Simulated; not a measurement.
# AlAs (F-43m): further runs

Aim: see how the results for AlAs move with the level of theory and the settings. Levels: PBEsol+D4, RPBE+D3(BJ)+ATM, r2SCAN-EpsX. Tasks: phonons, band structure, projected density of states.

Program: an electronic-structure code. These are calculated values, not measurements. Logs are shortened: lines on timing, memory, paths and dates and some standing lists are left out, and cuts for length are marked.

**The experiment to reproduce.**

A printed reference work, textbook reports, for a bulk crystal of AlAs: high-frequency dielectric constant 8.16.

How close the calculation comes is told below.

## (1) The crystal as given

It takes space group F-43m (No. 216, cubic). The conventional cell has a = 5.661 Å, b = 5.661 Å, c = 5.661 Å, α = 90.00°, β = 90.00°, γ = 90.00°. As (site symmetry -43m) has 4 Al at 2.45 Å as nearest neighbours. Al (site symmetry -43m) has 4 As at 2.45 Å as nearest neighbours.

## (2) Phonons, PBEsol+D4

File run.py:

```python
import json

import ase.io
import numpy as np

import dft as az

atoms = ase.io.read("AlAs.xyz")

calculation = (
    az.Crystal.from_ase(atoms)
    .calculation()
    .kpoints(6, 6, 6)
    .functional("pbesol", dispersion="d4")
    .pseudopotentials(kind="nc", accuracy="standard", xc_functional="pbesol")
    .occupations(method="fixed")
    .phonons(method="dfpt", mesh=(2, 2, 2), temperatures=(0.0, 1000.0, 100.0), dielectric=True,
        rigid_motions="translations", path=(((0.0, 0.0, 0.0), (0.5, 0.0, 0.5), (0.5, 0.25, 0.75), (0.375, 0.375,
        0.75), (0.0, 0.0, 0.0), (0.5, 0.5, 0.5), (0.625, 0.25, 0.625), (0.5, 0.25, 0.75), (0.5, 0.5, 0.5), (0.375,
        0.375, 0.75)), ((0.625, 0.25, 0.625), (0.5, 0.0, 0.5))), intervals=8)
)
outcome = calculation.run(threads=2, events_out="events.jsonl")

report = outcome.report
for line in open("events.jsonl"):
    event = json.loads(line)
    if event["event"] == "scf_iter":
        d = event["data"]
        print(f"SCF {d['iter']:3d}  HF = {d['harris_foulkes_ev']:.6f} eV  dr2 = {d['dr2_ev']:.2e} eV")
    elif event["event"] in ("relax_step", "md_step"):
        d = event["data"]
        print(f"{event['event']} {d['step']:3d}  E = {d['lagrangian_ev']:.6f} eV")
np.set_printoptions(precision=5, suppress=True, linewidth=110)
print("converged:", report["converged"], "after", report["n_iterations"], "iterations")
print(f"free energy {report['free_energy_ev']:.6f} eV, Fermi level {report['fermi_energy_ev']:.4f} eV")
for key in ("band_edges_ev", "magnetization_mub", "site_moments_mub", "site_moments_nc_mub", "forces_ev_ang",
                "stress_gpa", "kpoints_frac", "eigenvalues_ev"):
    if report.get(key) is not None:
        print(key, np.array(report[key]), sep="\n")
```

File AlAs.xyz:

```xyz
2
Lattice="0.0000000000 2.8304000000 2.8304000000 2.8304000000 0.0000000000 2.8304000000 2.8304000000 2.8304000000 0.0000000000" Properties=species:S:1:pos:R:3 pbc="T T T"
As     4.2456000000      4.2456000000      4.2456000000
Al     0.0000000000      0.0000000000      0.0000000000
```

Potentials or basis: PseudoDojo PBEsol.

Launch:

```sh
$ python run.py
```

Log:

```text
DeckWarning: basis.ecutwfc = 1142.878222 eV, auto-derived from the records' recommended cutoffs: set by As (normal level)
DeckWarning: phonons: the dynamical matrix that this run interpolates holds no multipole term above the dipole-dipole one, and a site of this crystal is no centre of inversion, so its interpolated transverse optical and acoustic branches and sound speeds can stay off near Gamma, and the density of states and the thermodynamics with them. What a run solves at a wave vector of phonons.qpoints, Gamma apart, where the deck admits one [...]
PlacementWarning: RAYON_NUM_THREADS=2 ignored (pool sized by the plan → 2); use plan(threads=…)
RunWarning: field response: ε∞ stands inside a basis, on 8×8×8 points; the force constants stand on the 6×6×6 k-mesh, whose period is 10.07 times the interband length at k = (0.0000, 0.0000, 0.0000), direct gap 1.949 eV, under 14: take them and everything formed from them as unconverged, and compare with a denser kpoints.mp_grid
SCF   1  HF = -2947.129151 eV  dr2 = 6.29e-01 eV
SCF   2  HF = -2946.976945 eV  dr2 = 8.73e-02 eV
SCF   3  HF = -2946.961386 eV  dr2 = 5.81e-03 eV
SCF   4  HF = -2946.960062 eV  dr2 = 1.03e-04 eV
SCF   5  HF = -2946.960062 eV  dr2 = 5.44e-07 eV
SCF   6  HF = -2946.959995 eV  dr2 = 1.02e-08 eV
SCF   7  HF = -2946.959995 eV  dr2 = 2.09e-10 eV
SCF   8  HF = -2946.959995 eV  dr2 = 1.01e-12 eV
SCF   1  HF = -2946.969234 eV  dr2 = 8.67e-05 eV
SCF   2  HF = -2946.969211 eV  dr2 = 4.90e-06 eV
SCF   3  HF = -2946.969211 eV  dr2 = 6.59e-07 eV
SCF   4  HF = -2946.969211 eV  dr2 = 7.83e-09 eV
converged: True after 8 iterations
free energy -2946.959995 eV, Fermi level 6.4102 eV
band_edges_ev
[6.41019 7.73144]
magnetization_mub
0.0
kpoints_frac
[[ 0.       0.       0.     ]
 [ 0.       0.       0.16667]
 [ 0.       0.       0.33333]
 [ 0.       0.      -0.5    ]
 [ 0.       0.16667  0.16667]
 [ 0.       0.16667  0.33333]
 [ 0.       0.16667 -0.5    ]
 [ 0.       0.16667 -0.33333]
 [ 0.       0.16667 -0.16667]
 [ 0.       0.33333  0.33333]
 [ 0.       0.33333 -0.5    ]
 [ 0.       0.33333 -0.33333]
 [ 0.      -0.5     -0.5    ]
 [ 0.16667  0.       0.     ]
 [ 0.16667  0.       0.16667]
 [ 0.16667  0.       0.33333]
 [ 0.16667  0.      -0.5    ]
 [ 0.16667  0.      -0.33333]
 [ 0.16667  0.      -0.16667]
 [ 0.16667  0.33333  0.33333]
 [ 0.16667  0.33333 -0.5    ]
 [ 0.16667  0.33333 -0.33333]
 [ 0.16667  0.33333 -0.16667]
 [ 0.16667 -0.5     -0.5    ]
 [ 0.16667 -0.5     -0.33333]
 [ 0.33333  0.       0.     ]
 [ 0.33333  0.       0.16667]
 [ 0.33333  0.       0.33333]
 [ 0.33333  0.      -0.5    ]
 [ 0.33333  0.      -0.33333]
 [ 0.33333  0.      -0.16667]
 [ 0.33333  0.16667  0.16667]
 [ 0.33333  0.16667 -0.5    ]
 [ 0.33333  0.16667 -0.33333]
 [ 0.33333 -0.5     -0.5    ]
 [ 0.33333 -0.5     -0.33333]
 [ 0.33333 -0.5     -0.16667]
 [ 0.33333 -0.33333 -0.33333]
 [-0.5      0.       0.     ]
 [-0.5      0.       0.16667]
 [-0.5      0.       0.33333]
 [-0.5      0.      -0.5    ]
 [-0.5      0.16667  0.16667]
 [-0.5      0.16667  0.33333]
 [-0.5      0.16667 -0.33333]
 [-0.5      0.16667 -0.16667]]
eigenvalues_ev
[[-28.0551  -28.0551  -28.0551  -28.04316 -28.04316  -5.48534   6.41019   6.41019   6.41019   8.35934
   10.67474  10.67474  10.67474]
 [-28.05502 -28.05486 -28.05486 -28.04313 -28.04313  -5.21694   4.29062   6.14638   6.14638   9.16209
   11.11052  11.11052  11.54485]
 [-28.05485 -28.05439 -28.05439 -28.04304 -28.04304  -4.53743   1.89093   5.74583   5.74583   8.70855
   11.23539  11.23539  13.78835]
 [-28.05477 -28.05417 -28.05417 -28.04298 -28.04298  -4.06378   0.81051   5.58448   5.58448   8.48143
   11.04697  11.04697  13.99685]
 [-28.0553  -28.05462 -28.05462 -28.0433  -28.04294  -5.1263    4.38378   5.62092   5.62092   9.64328
   10.27197  12.00782  12.00782]
 [-28.05523 -28.05422 -28.05415 -28.04333 -28.04279  -4.57226   2.54469   4.96836   5.17416   9.42886
   10.86687  11.89967  12.59847]
 [-28.05485 -28.05411 -28.05391 -28.04318 -28.04282  -3.95755   1.12398   4.27918   5.14138   9.30661
   11.12818  12.15166  13.47386]
 [-28.05469 -28.05424 -28.05413 -28.04302 -28.043    -4.12573   1.47478   4.07037   5.52734   9.63363
   11.2037   11.81609  13.78958]
 [-28.05494 -28.05461 -28.05444 -28.04318 -28.04298  -4.80339   3.0797    4.71189   6.07093  10.03493
   11.10106  11.37145  12.24897]
 [-28.05568 -28.05366 -28.05366 -28.04358 -28.0425   -4.19903   2.10705   4.60789   4.60789   8.31174
    9.33332  14.55017  14.55017]
 [-28.05551 -28.05351 -28.05342 -28.04355 -28.04247  -3.69006   1.31436   3.59007   4.48704   8.40603
   10.07051  14.30049  14.68254]
 [-28.05489 -28.05392 -28.05364 -28.04327 -28.04274  -3.6525    1.35029   2.84786   4.86737   8.91916
   12.67741  13.68028  13.96733]
 [-28.05588 -28.05318 -28.05318 -28.04373 -28.04228  -3.51652   0.97103   4.22492   4.22492   7.73144
    8.63498  16.67194  16.67194]
 [-28.05502 -28.05486 -28.05486 -28.04313 -28.04313  -5.21694   4.29062   6.14638   6.14638   9.16209
   11.11052  11.11052  11.54485]
 [-28.0553  -28.05462 -28.05462 -28.0433  -28.04294  -5.1263    4.38378   5.62092   5.62092   9.64328
   10.27197  12.00782  12.00782]
 [-28.05523 -28.05422 -28.05415 -28.04333 -28.04279  -4.57226   2.54469   4.96836   5.17416   9.42886
   10.86687  11.89967  12.59847]
 [-28.05485 -28.05411 -28.05391 -28.04318 -28.04282  -3.95755   1.12398   4.27918   5.14138   9.30661
   11.12818  12.15166  13.47386]
 [-28.05469 -28.05424 -28.05413 -28.04302 -28.043    -4.12573   1.47478   4.07037   5.52734   9.63363
   11.2037   11.81609  13.78958]
 [-28.05494 -28.05461 -28.05444 -28.04318 -28.04298  -4.80339   3.0797    4.71189   6.07093  10.03493
   11.10106  11.37145  12.24897]
 [-28.05523 -28.05422 -28.05415 -28.04333 -28.04279  -4.57226   2.54469   4.96836   5.17416   9.42886
   10.86687  11.89967  12.59847]
 [-28.0551  -28.05405 -28.05369 -28.04335 -28.04269  -4.01217   1.75755   3.66375   4.74826  10.00116
   10.90938  11.49964  14.29547]
 [-28.05472 -28.05428 -28.05345 -28.04327 -28.04273  -3.65207   1.27776   3.20572   4.36332  10.26945
   10.93182  13.07369  13.76167]
 [-28.0551  -28.05405 -28.05369 -28.04335 -28.04269  -4.01217   1.75755   3.66375   4.74826  10.00116
   10.90938  11.49964  14.29547]
 [-28.05551 -28.05351 -28.05342 -28.04355 -28.04247  -3.69006   1.31436   3.59007   4.48704   8.40603
   10.07051  14.30049  14.68254]
 [-28.05524 -28.05382 -28.05318 -28.04348 -28.04252  -3.49221   1.2147    3.44575   3.69102   9.48909
   10.47307  13.46953  14.19703]
 [-28.05485 -28.05439 -28.05439 -28.04304 -28.04304  -4.53743   1.89093   5.74583   5.74583   8.70855
   11.23539  11.23539  13.78835]
 [-28.05523 -28.05422 -28.05415 -28.04333 -28.04279  -4.57226   2.54469   4.96836   5.17416   9.42886
   10.86687  11.89967  12.59847]
 [-28.05568 -28.05366 -28.05366 -28.04358 -28.0425   -4.19903   2.10705   4.60789   4.60789   8.31174
    9.33332  14.55017  14.55017]
 [-28.05551 -28.05351 -28.05342 -28.04355 -28.04247  -3.69006   1.31436   3.59007   4.48704   8.40603
   10.07051  14.30049  14.68254]
 [-28.05489 -28.05392 -28.05364 -28.04327 -28.04274  -3.6525    1.35029   2.84786   4.86737   8.91916
   12.67741  13.68028  13.96733]
 [-28.05469 -28.05424 -28.05413 -28.04302 -28.043    -4.12573   1.47478   4.07037   5.52734   9.63363
   11.2037   11.81609  13.78958]
 [-28.05494 -28.05461 -28.05444 -28.04318 -28.04298  -4.80339   3.0797    4.71189   6.07093  10.03493
   11.10106  11.37145  12.24897]
 [-28.0551  -28.05405 -28.05369 -28.04335 -28.04269  -4.01217   1.75755   3.66375   4.74826  10.00116
   10.90938  11.49964  14.29547]
 [-28.05472 -28.05428 -28.05345 -28.04327 -28.04273  -3.65207   1.27776   3.20572   4.36332  10.26945
   10.93182  13.07369  13.76167]
 [-28.05485 -28.05411 -28.05391 -28.04318 -28.04282  -3.95755   1.12398   4.27918   5.14138   9.30661
   11.12818  12.15166  13.47386]
 [-28.05472 -28.05428 -28.05345 -28.04327 -28.04273  -3.65207   1.27776   3.20572   4.36332  10.26945
   10.93182  13.07369  13.76167]
 [-28.05524 -28.05382 -28.05318 -28.04348 -28.04252  -3.49221   1.2147    3.44575   3.69102   9.48909
   10.47307  13.46953  14.19703]
 [-28.05489 -28.05392 -28.05364 -28.04327 -28.04274  -3.6525    1.35029   2.84786   4.86737   8.91916
   12.67741  13.68028  13.96733]
 [-28.05477 -28.05417 -28.05417 -28.04298 -28.04298  -4.06378   0.81051   5.58448   5.58448   8.48143
   11.04697  11.04697  13.99685]
 [-28.05485 -28.05411 -28.05391 -28.04318 -28.04282  -3.95755   1.12398   4.27918   5.14138   9.30661
   11.12818  12.15166  13.47386]
 [-28.05551 -28.05351 -28.05342 -28.04355 -28.04247  -3.69006   1.31436   3.59007   4.48704   8.40603
   10.07051  14.30049  14.68254]
 [-28.05588 -28.05318 -28.05318 -28.04373 -28.04228  -3.51652   0.97103   4.22492   4.22492   7.73144
    8.63498  16.67194  16.67194]
 [-28.05469 -28.05424 -28.05413 -28.04302 -28.043    -4.12573   1.47478   4.07037   5.52734   9.63363
   11.2037   11.81609  13.78958]
 [-28.0551  -28.05405 -28.05369 -28.04335 -28.04269  -4.01217   1.75755   3.66375   4.74826  10.00116
   10.90938  11.49964  14.29547]
 [-28.05524 -28.05382 -28.05318 -28.04348 -28.04252  -3.49221   1.2147    3.44575   3.69102   9.48909
   10.47307  13.46953  14.19703]
 [-28.05472 -28.05428 -28.05345 -28.04327 -28.04273  -3.65207   1.27776   3.20572   4.36332  10.26945
   10.93182  13.07369  13.76167]]
```

Wall time 80 s (2 threads of Arm Neoverse V1, shared host); peak memory 0.93 GiB.

Results:

```
Free energy                                        : -2946.9600 eV
Band gap on the k mesh                             : 1.32 eV, indirect (least direct gap 1.95 eV)
Electronic dielectric tensor (diagonal)            : 9.44
Born charges (mean of the diagonal)                : As -2.12; Al +2.12 e
Highest phonon frequency, LO-TO splitting left out : 386 cm⁻¹
Static dielectric tensor (diagonal)                : 11.37
```

Phonon frequencies in cm⁻¹ (negative: imaginary):
```tsv
q point	frequencies
(0.000, 0.000, 0.000)	0 0 0 357 357 357
(0.000, 0.000, -0.500)	69 69 208 347 347 365
(0.000, -0.500, -0.500)	92 92 211 331 331 386
```

Electronic dielectric tensor:
```
9.44 0.00 0.00
0.00 9.44 0.00
0.00 0.00 9.44
```

Born effective charge tensors (e):
atom 1, As
```
-2.12  0.00  0.00
 0.00 -2.12  0.00
 0.00  0.00 -2.12
```
atom 2, Al
```
2.12 0.00 0.00
0.00 2.12 0.00
0.00 0.00 2.12
```

Static dielectric tensor, electrons and zone-centre modes:
```
11.37  0.00  0.00
 0.00 11.37  0.00
 0.00  0.00 11.37
```

Caveat: the q mesh is small, so phonon branches between its points and thermal values are rough.

[end of part 1 of 3]
